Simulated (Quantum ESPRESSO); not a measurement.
## MnI2 under changes of volume

One of the cells (34.071 Å³/atom); the others are scaled copies at fixed shape and fractional positions:

```
I Mn
1.0
     4.16000    0.00000    0.00000
    -2.08000    3.60267    0.00000
     0.00000    0.00000    6.82000
I Mn
2 1
Cartesian
  2.0800 1.2009 5.1150
  0.0000 2.4018 1.7050
  0.0000 0.0000 0.0000
```

- Program: Quantum ESPRESSO 7.5
- Functional: LDA
- Potentials or basis: GBRV 1.5 LDA
- Cutoff: 612 eV
- Density cutoff: 4898 eV
- k mesh: 7 × 7 × 4
- Occupations: fermi-dirac, width 0.05 eV
- Spin: collinear spin, ferromagnetic start
- Starting moments: [0.0, 0.0, 4.0] μB

```tsv
volume (Å³/atom)	energy over the lowest point (meV/atom)	pressure (GPa)	gap on the mesh (eV)
32.026	0.00	-2.4	0.67
32.708	11.11	-3.0	0.75
33.389	?	?	?
34.071	40.68	-4.0	0.89
34.752	58.55	-4.5	0.95
35.433	78.13	-4.8	1.01
36.115	99.23	-5.2	1.07
```

What does the run at 33.389 Å³/atom give?

Energy over the lowest point 24.78 meV/atom; pressure -3.6 GPa; gap on the mesh 0.82 eV.

Worked out: A Birch-Murnaghan fit of order 3 (a polynomial in V^(-2/3)) to the other rows has no minimum within the range. It gives 24.76 meV/atom at 33.389 Å³/atom, against the run's 24.78, and -dE/dV = -3.5 GPa, against -3.6. A straight line through the other rows of the gap, of slope 3.31 eV per unit of ln V, gives 0.82 eV, against the run's 0.82.

Energies are extrapolated to zero smearing.

Caveats: spin-orbit coupling is left out, which moves the levels of the heavy elements; an odd mesh through Γ misses points on the zone boundary, where band edges often lie.

Time and hardware: 7 timed runs behind this (LDA single point; inputs of 3 atoms) needed 61 to 75 s of wall time each (median 65 s), on 2 MPI ranks of Arm Neoverse V1. Launch command: `OMP_NUM_THREADS=1 mpirun -n 2 pw.x -nk 2 -in pw.in > pw.out`. The hosts were shared with other jobs.
